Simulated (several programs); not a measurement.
# Many methods on one cell: Ca3AsBr3 (Pm-3m)

Ca3AsBr3 (Pm-3m) from a database structure, relaxed with r2SCAN in the unnamed code, was computed with several methods. Space group Pm-3m (No. 221), cubic; conventional cell a = 5.922 Å, 29.66 Å³ an atom. Ca has 2 As at 2.96 Å and 4 Br at 2.96 Å; As has 6 Ca at 2.96 Å; Br has 4 Ca at 2.96 Å. Spin-unpolarised throughout; all numbers are computed.

```cif
data_structure
_symmetry_space_group_name_H-M 'Pm-3m'
_symmetry_Int_Tables_number 221
_cell_length_a 5.9216
_cell_length_b 5.9216
_cell_length_c 5.9216
_cell_angle_alpha 90.000
_cell_angle_beta 90.000
_cell_angle_gamma 90.000
_cell_volume 207.64
loop_
_atom_site_label
_atom_site_type_symbol
_atom_site_symmetry_multiplicity
_atom_site_Wyckoff_symbol
_atom_site_fract_x
_atom_site_fract_y
_atom_site_fract_z
_atom_site_occupancy
Ca1 Ca 3 d 0.50000 0.00000 0.00000 1
As1 As 1 a 0.00000 0.00000 0.00000 1
Br1 Br 3 c 0.00000 0.50000 0.50000 1
```

Gaps and times are for a single point on this cell; volume and bulk modulus come from each method's own relaxation or energy curve at fixed shape. Times are rough, from shared hosts (Arm Neoverse V1; Intel Xeon 6975P-C). A dagger marks a closed or tiny gap in a crystal that DFT finds insulating: a failure of the method or a wrong SCF state. A star marks a curve whose lowest point is an end point. PM6 (MOPAC), PM7 (MOPAC), GFN1-xTB (tblite), GFN2-xTB (tblite) treat a cluster of cells at its zone centre, which samples few k points: where these miss a band edge, the gap comes out too large for that reason alone. Gaps from k meshes are read at a limited set of points (mesh, symmetry points, PBE's band edges), so each method's own least gap may be somewhat smaller. xTB and the PM methods were fitted mostly to molecules, and can miss a solid's gap by electronvolts. Minimal bases can be far off for gaps. Times of the plane-wave rungs are withheld (a dash), since they come from other jobs, hosts and meshes; the meshes of hybrids and Hartree-Fock don't converge their gaps to the digits shown. GLLB-SC's gap includes the derivative discontinuity. d marks a direct gap, i an indirect one (no mark: not told apart), a dash a value that wasn't computed or didn't pass its checks.

```
                          method              kind  gap (eV)  own volume (Å³/atom)  bulk modulus (GPa)  atoms computed  processor time
light PBE (260 eV, its own mesh)  light plane-wave    1.62 d                     –                   –               7           2.1 s
               GFN1-xTB (tblite)     tight binding     0.00†                26.76*                   –         cluster               –
                     PM6 (MOPAC)    semi-empirical      2.92                     –                   –         cluster               –
               GFN2-xTB (tblite)     tight binding      2.02                     –                   –         cluster               –
                     PM7 (MOPAC)    semi-empirical      3.44                     –                   –         cluster               –
                             PBE         semilocal    1.64 d                 30.20                  34               7               –
                  PBE/SZV (CP2K)       small basis    1.32 d                     –                   –               7               –
                          r2SCAN         semilocal    2.01 d                 29.66                  38               7               –
                 PBE/DZVP (CP2K)       small basis    1.77 d                 30.71                  34               7               –
                         PBE+SOC         semilocal    1.56 d                     –                   –               7               –
                  GLLB-SC (GPAW)   model potential      3.63                     –                   –               7               –
                           HSE06            hybrid    2.53 d                     –                   –               7               –
                            PBE0            hybrid    3.20 d                     –                   –               7               –
```

Against HSE06 (2.53 eV) and with closed or daggered gaps left aside, the nearest gap at the points sampled is that of PM6 (MOPAC) (+0.39 eV) and the farthest that of PBE/SZV (CP2K) (-1.21 eV). HSE06 is only a yardstick of convenience, and nearness to it can be luck.

Volumes against r2SCAN's: PBE +1.8 %, PBE/DZVP (CP2K) +3.5 %.

Only the rows marked +SOC include spin-orbit coupling.
